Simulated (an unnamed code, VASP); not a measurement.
Sr3SnO: VASP beside the unnamed code

```
CELL_PARAMETERS angstrom
5.12000 0.00000 0.00000
0.00000 5.12000 0.00000
0.00000 0.00000 5.12000
ATOMIC_POSITIONS crystal
Sn 0.00000 0.00000 0.00000
Sr 0.50000 0.50000 0.00000
Sr 0.50000 0.00000 0.50000
Sr 0.00000 0.50000 0.50000
O 0.50000 0.50000 0.50000
```

Alike in both runs: task band structure; functional PBE; k mesh 5 × 5 × 5; occupations fermi-dirac, width 0.05 eV; no spin polarisation.

|  | VASP | unnamed code |
| --- | --- | --- |
| version | VASP 6.6.1 | unnamed code |
| potentials or method | VASP PAW PBE potentials, release 64 (Sn, Sr_sv, O) | unnamed-code PAW |
| plane-wave cutoff (eV) | 500 | 420 |
| valence electrons in the cell | 40 | 50 |

The unnamed code gave:

```
gap on the k mesh at the Fermi level (eV) : none
pressure (GPa)                            : 1.4
```

**Question.** What did VASP give for the same quantities?

**Answer.** gap on the k mesh at the Fermi level (eV): none; pressure (GPa): 1.7.

A gap of «none» marks a metal or a gap that the smearing closes. With one functional, cell and mesh, what is left measures potentials, basis and numerics. The two sets of potentials don't hold the same shells in valence.

Caveats: spin-orbit coupling is left out, which moves the levels of the heavy elements.

Time and hardware:

- unnamed code: 12 s of wall time on 2 threads of an Intel Xeon at 2.5 GHz (Skylake/Cascade Lake), started by `dft run input.yaml --threads 2 --pin off --max-ram 5632MiB --backend cpu --events-out ev --progress --plain --runs-dir out`.

Each run was timed once on a shared host, so it is rough. A run may also have computed things that aren't shown. The unnamed code was a development build. These times show the scale of the cost.
